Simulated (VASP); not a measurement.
**VASP 6.6.1, r²SCAN single-point calculation, AgBr (measured structure)**

INCAR

```
EDIFF = 1E-7
PREC = Accurate
NSW = 0
METAGGA = R2SCAN
LWAVE = .FALSE.
IBRION = -1
LASPH = .TRUE.
NELM = 120
LREAL = .FALSE.
ENCUT = 520
SIGMA = 0.01
NBANDS = 16
LELF = .TRUE.
ISMEAR = 0
ALGO = Normal
LCHARG = .TRUE.
ISIF = 2
```

KPOINTS

```
KPOINTS created by Atomic Simulation Environment
0
Gamma
8 8 8
0 0 0
```

KPOINTS_OPT

```
special points
7
Reciprocal
0.0000000000 0.0000000000 0.0000000000 1
0.5000000000 0.0000000000 0.5000000000 1
0.6250000000 0.2500000000 0.6250000000 1
0.3750000000 0.3750000000 0.7500000000 1
0.5000000000 0.5000000000 0.5000000000 1
0.5000000000 0.2500000000 0.7500000000 1
0.0000000000 0.0000000000 0.5000000000 1
```

POSCAR

```
Ag Br
 1.0000000000000000
     0.0000000000000000    2.8927623001081866    2.8927623001081866
     2.8927623001081866    0.0000000000000000    2.8927623001081866
     2.8927623001081866    2.8927623001081866   -0.0000000000000000
 Ag  Br
   1   1
Cartesian
 -0.0000000000000000 -0.0000000000000000  0.0000000000000000
  2.8927623001081866  2.8927623001081866  2.8927623001081866
```

VASP ran with the recommended PBE PAW datasets (18 valence electrons in the cell).

Command

```
mpirun -np 1 vasp_std
```

OSZICAR

```
N       E                     dE             d eps       ncg     rms          rms(c)
DAV:   1     0.651912705446E+02    0.65191E+02   -0.84174E+03   928   0.102E+03
DAV:   2    -0.365642340922E+02   -0.10176E+03   -0.93923E+02  1184   0.218E+02
DAV:   3    -0.402398218439E+02   -0.36756E+01   -0.36691E+01  1120   0.433E+01
DAV:   4    -0.402608675613E+02   -0.21046E-01   -0.21044E-01  1144   0.351E+00
DAV:   5    -0.402611357377E+02   -0.26818E-03   -0.26818E-03  1168   0.399E-01    0.543E+00
DAV:   6    -0.355823262203E+02    0.46788E+01   -0.35683E+00   928   0.202E+01    0.574E+00
DAV:   7    -0.355266617745E+02    0.55664E-01   -0.14194E-01  1040   0.392E+00    0.359E+00
DAV:   8    -0.355132370285E+02    0.13425E-01   -0.11650E-01  1024   0.392E+00    0.714E-01
DAV:   9    -0.355153258833E+02   -0.20889E-02   -0.59282E-03  1112   0.686E-01    0.431E-01
DAV:  10    -0.355143636134E+02    0.96227E-03   -0.30289E-03  1064   0.658E-01    0.799E-02
DAV:  11    -0.355144035045E+02   -0.39891E-04   -0.38833E-04  1088   0.161E-01    0.476E-02
DAV:  12    -0.355143926908E+02    0.10814E-04   -0.21637E-05  1224   0.634E-02    0.244E-02
DAV:  13    -0.355143906651E+02    0.20257E-05   -0.11440E-05  1064   0.437E-02    0.442E-03
DAV:  14    -0.355143907988E+02   -0.13368E-06   -0.12104E-06  1152   0.108E-02    0.157E-03
DAV:  15    -0.355143908461E+02   -0.47256E-07   -0.42777E-08   528   0.230E-03
   1 F= -.35514391E+02 E0= -.35514391E+02  d E =-.653614E-54
       N       E                     dE             ncg
DAV:   1     0.141327769703E+04   -0.31168E+04      224
DAV:   2     0.663629187189E+03   -0.74965E+03      272
DAV:   3     0.639218250728E+03   -0.24411E+02      280
DAV:   4     0.639065900606E+03   -0.15235E+00      304
DAV:   5     0.639063461142E+03   -0.24395E-02      280
DAV:   6     0.639063399191E+03   -0.61951E-04      288
DAV:   7     0.639063397464E+03   -0.17265E-05      280
DAV:   8     0.639063397420E+03   -0.44311E-07      256
```

From OUTCAR

```
k-points           NKPTS =     29   k-points in BZ     NKDIM =     29   number of bands    NBANDS=     16

   NELECT =      18.0000    total number of electrons

   dimension x,y,z NGX =    30 NGY =   30 NGZ =   30
   dimension x,y,z NGXF=    60 NGYF=   60 NGZF=   60

  energy-cutoff  :      520.00
  volume of cell :       48.41
      direct lattice vectors                 reciprocal lattice vectors
     0.000000000  2.892762300  2.892762300    -0.172845173  0.172845173  0.172845173
     2.892762300  0.000000000  2.892762300     0.172845173 -0.172845173  0.172845173
     2.892762300  2.892762300  0.000000000     0.172845173  0.172845173 -0.172845173

 k-points in reciprocal lattice and weights: KPOINTS created by Atomic Simulation Env
   0.00000000  0.00000000  0.00000000       0.002
   0.12500000  0.00000000  0.00000000       0.016
   0.25000000  0.00000000  0.00000000       0.016
   0.37500000  0.00000000  0.00000000       0.016
   0.50000000  0.00000000  0.00000000       0.008
   0.12500000  0.12500000  0.00000000       0.012
   0.25000000  0.12500000  0.00000000       0.047
   0.37500000  0.12500000  0.00000000       0.047
   ...

 E-fermi :   3.1387

 k-point     1 :       0.0000    0.0000    0.0000
  band No.  band energies     occupation
      1     -12.4213      2.00000
      2       0.3518      2.00000
      3       0.3518      2.00000
      4       0.3518      2.00000
      5       0.3592      2.00000
      6       0.3592      2.00000
      7       1.0885      2.00000
      8       1.0885      2.00000
      9       1.0885      2.00000
     10       4.2770      0.00000
     11      13.4538      0.00000
     12      13.4538      0.00000
     13      13.4538      0.00000
     14      14.6794      0.00000
     15      15.5915      0.00000
     16      15.5915      0.00000

 k-point     2 :       0.1250    0.0000    0.0000
  band No.  band energies     occupation
      1     -12.3636      2.00000
      2      -0.0744      2.00000
      3      -0.0744      2.00000
      4      -0.0202      2.00000
      5       0.3923      2.00000
      6       0.3923      2.00000
      7       0.8339      2.00000
      8       1.5861      2.00000
      9       1.5861      2.00000
     10       5.0604      0.00000
     11      12.1270      0.00000
     12      13.1517      0.00000
     13      13.1517      0.00000
     14      14.5942      0.00000
     15      14.5942      0.00000
     16      14.9827      0.00000

 k-point     3 :       0.2500    0.0000    0.0000
  band No.  band energies     occupation
      1     -12.2187      2.00000
      2      -1.0059      2.00000
      3      -0.6025      2.00000
      4      -0.6025      2.00000
      5       0.4907      2.00000
      6       0.4907      2.00000
      7       0.8249      2.00000
      8       2.2823      2.00000
      9       2.2823      2.00000
     10       6.4073      0.00000
     11      10.7124      0.00000
     12      11.8896      0.00000
     13      11.8896      0.00000
     14      14.7518      0.00000
     15      14.9791      0.00000
     16      14.9791      0.00000

 k-point     4 :       0.3750    0.0000    0.0000
  band No.  band energies     occupation
      1     -12.0646      2.00000
      2      -1.8077      2.00000
      3      -0.9523      2.00000
      4      -0.9523      2.00000
      5       0.5922      2.00000
      6       0.5922      2.00000
      7       0.9226      2.00000
      8       2.8225      2.00000
      9       2.8225      2.00000
     10       7.2251      0.00000
     11      10.1055      0.00000
     12      10.8356      0.00000
     13      10.8356      0.00000
     14      15.1038      0.00000
     15      16.0586      0.00000
     16      16.0586      0.00000

 k-point     5 :       0.5000    0.0000    0.0000
  band No.  band energies     occupation
      1     -11.9978      2.00000
      2      -2.1042      2.00000
      3      -1.0733      2.00000
      4      -1.0733      2.00000
      5       0.6353      2.00000
      6       0.6353      2.00000
      7       0.9745      2.00000
      8       3.0312      2.00000
      9       3.0312      2.00000
     10       7.3366      0.00000
     11      10.1161      0.00000
     12      10.4440      0.00000
     13      10.4440      0.00000
     14      15.7742      0.00000
     15      16.8705      0.00000
     16      16.8705      0.00000

 k-point     6 :       0.1250    0.1250    0.0000
  band No.  band energies     occupation
      1     -12.3463      2.00000
      2      -0.5373      2.00000
      3       0.2065      2.00000
      4       0.2065      2.00000
      5       0.3148      2.00000
      6       0.3806      2.00000
      7       1.1947      2.00000
      8       1.1947      2.00000
      9       1.4458      2.00000
     10       5.3653      0.00000
     11      12.3306      0.00000
     12      12.4691      0.00000
     13      13.0792      0.00000
     14      13.0792      0.00000
     15      16.3918      0.00000
     16      16.6993      0.00000

 k-point     7 :       0.2500    0.1250    0.0000
  band No.  band energies     occupation
      1     -12.2352      2.00000
      2      -1.0754      2.00000
      3      -0.2618      2.00000
      4      -0.2291      2.00000
      5       0.3772      2.00000
      6       0.4997      2.00000
      7       0.9296      2.00000
      8       1.5881      2.00000
      9       2.0756      2.00000
     10       6.4791      0.00000
     11      10.7290      0.00000
     12      11.5146      0.00000
     13      12.6020      0.00000
     14      13.6116      0.00000
     15      16.1811      0.00000
     16      16.2916      0.00000

 k-point     8 :       0.3750    0.1250    0.0000
  band No.  band energies     occupation
      1     -12.0886      2.00000
      2      -1.5843      2.00000
      3      -0.8448      2.00000
      4      -0.7010      2.00000
      5       0.4891      2.00000
      6       0.6092      2.00000
      7       0.9121      2.00000
      8       2.1875      2.00000
      9       2.5625      2.00000
     10       7.4345      0.00000
     11       9.4681      0.00000
     12      11.1806      0.00000
     13      11.6936      0.00000
     14      14.4816      0.00000
     15      16.3383      0.00000
     16      16.7775      0.00000

 k-point     9 :       0.5000    0.1250    0.0000
  band No.  band energies     occupation
      1     -11.9937      2.00000
      2      -1.9258      2.00000
      3      -1.0530      2.00000
      4      -0.9834      2.00000
      5       0.5927      2.00000
      6       0.6465      2.00000
      7       0.9496      2.00000
      8       2.6109      2.00000
      9       2.7175      2.00000
     10       7.8637      0.00000
     11       8.9106      0.00000
     12      10.9692      0.00000
     13      11.3371      0.00000
     14      15.4374      0.00000
     15      17.0220      0.00000
     16      17.2394      0.00000

 k-point    10 :      -0.3750    0.1250    0.0000
  band No.  band energies     occupation
      1     -12.0135      2.00000
      2      -1.8701      2.00000
      3      -1.0399      2.00000
      4      -0.9156      2.00000
      5       0.5985      2.00000
      6       0.6222      2.00000
      7       0.9480      2.00000
      8       2.2748      2.00000
      9       2.9836      2.00000
     10       7.9128      0.00000
     11       9.0888      0.00000
     12      10.8000      0.00000
     13      11.2278      0.00000
     14      15.7350      0.00000
     15      16.0332      0.00000
     16      17.3125      0.00000

 k-point    11 :      -0.2500    0.1250    0.0000
  band No.  band energies     occupation
      1     -12.1346      2.00000
      2      -1.4149      2.00000
      3      -0.8760      2.00000
      4      -0.4950      2.00000
      5       0.5012      2.00000
      6       0.5700      2.00000
      7       0.9345      2.00000
      8       1.7404      2.00000
      9       2.8275      2.00000
     10       7.2654      0.00000
     11      10.0184      0.00000
     12      11.1629      0.00000
     13      11.3514      0.00000
     14      14.4846      0.00000
     15      16.0248      0.00000
     16      16.6697      0.00000

 k-point    12 :      -0.1250    0.1250    0.0000
  band No.  band energies     occupation
      1     -12.2786      2.00000
      2      -0.7277      2.00000
      3      -0.5270      2.00000
      4      -0.0335      2.00000
      5       0.4161      2.00000
      6       0.4808      2.00000
      7       1.0379      2.00000
      8       1.2551      2.00000
      9       2.2878      2.00000
     10       6.0202      0.00000
     11      11.5518      0.00000
     12      11.6059      0.00000
     13      12.5279      0.00000
     14      13.7693      0.00000
     15      15.5679      0.00000
     16      16.0110      0.00000

 ...

  Total       -0.0135717     -0.0135717     -0.0135717      0.0000000     -0.0000000      0.0000000
  in kB       -0.4491357     -0.4491357     -0.4491357      0.0000000     -0.0000000      0.0000000
  external PRESSURE =      -0.4491357 kB  Pullay stress =       0.0000000 kB

 POSITION                                       TOTAL-FORCE (eV/Angst)
 -----------------------------------------------------------------------------------
      0.00000      0.00000      0.00000         0.000000     -0.000000      0.000000
      2.89276      2.89276      2.89276        -0.000000      0.000000     -0.000000
 -----------------------------------------------------------------------------------
    total drift:                               -0.000000      0.000000      0.000000

  FREE ENERGIE OF THE ION-ELECTRON SYSTEM (eV)
  ---------------------------------------------------
  free  energy   TOTEN  =       -35.5143908461 eV

  energy  without entropy=      -35.5143908461  energy(sigma->0) =      -35.51439085
```

The gap between bands v and c is 1.25 eV. The least direct gap is 3.19 eV and the pressure is 0.0 GPa.

Band v is the last that the valence electrons fill when counted band by band, and c is the next.

The run took about 89 s on one core of a shared host (Intel Xeon Platinum 8488C) and held 0.18 GiB at most.
